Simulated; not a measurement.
A (001) slab of Nb$_{3}$B$_{4}$ (Immm (No. 71)), 10 planes, outer planes B (top) and B (bottom), with 10 atoms (Nb4B6) in a surface cell of A = 10.419 Å², as cut from the bulk:

```xyz
10
Lattice="3.1485 0.0000 0.0000 0.0000 3.3093 0.0000 0.0000 0.0000 23.8776" Properties=species:S:1:pos:R:3 pbc="T T T"
B     1.5742    0.0000    7.5000
Nb    0.0000    1.6546    8.4077
B     1.5742    0.0000    9.3154
B     0.0000    0.0000   10.2746
Nb    1.5742    1.6546   11.0198
Nb    0.0000    0.0000   12.8577
B     1.5742    1.6546   13.6030
B     0.0000    1.6546   14.5622
Nb    1.5742    0.0000   15.4699
B     0.0000    1.6546   16.3776
```

All numbers below come from DFT PBE, scalar-relativistic, plane waves, PAW. Plane waves to 420 eV, a k mesh through Γ of 11×10×1 on the computed 10-atom cell and Gaussian smearing (0.10 eV); no spin polarisation.

The relaxed slab holds 1.33 formula units of Nb₃B₄ and 0.67 further B. Against those formula units in the bulk and the further B in its standard state it lies 4.369 eV higher. The formation energy of Nb₃B₄ from the standard states is -5.566 eV a formula unit (uncorrected, no zero-point or thermal terms).

Problem. Over what range can the chemical potential of B vary, and what is the surface energy at both ends?

Solution. In contact with the bulk, 4μ(B) + 3μ(Nb) is fixed. With Δμ counted from the standard states, Δμ(B) ≤ 0 keeps elemental B from forming, and Δμ(Nb) ≤ 0 requires Δμ(B) ≥ ΔH/4 = -1.391 eV. Other compounds of B and Nb can narrow this range. Then γ, the mean of both faces, = [4.369 eV − 0.67·Δμ(B)]/(2A). At the B-rich end (Δμ = 0): 4.369/(2 × 10.419) × 16.02 = 3.36 J/m². At the B-poor end: (4.369 + 0.927)/(2 × 10.419) × 16.02 = 4.07 J/m².

Problem. How does its energy depend on growth conditions?

Solution. It carries an excess of B, so its energy falls by 0.51 J/m² for each eV that μ(B) rises: B-rich conditions lower it; whether it appears depends on the other terminations.

Timing: 6 of the runs behind this needed 0.82 s to 6.9 min of wall time each (median 33 s), on 1 to 8 threads (processor not recorded). Of these: PBE single point (2 runs, 7 to 10 atoms), 30 to 36 s each on one thread; PBE relaxation (10 atoms), 4.2 min on one thread; PBE cell relaxation (7 atoms), 6.9 min on one thread. This isn't a like-for-like benchmark. The program was a development build.
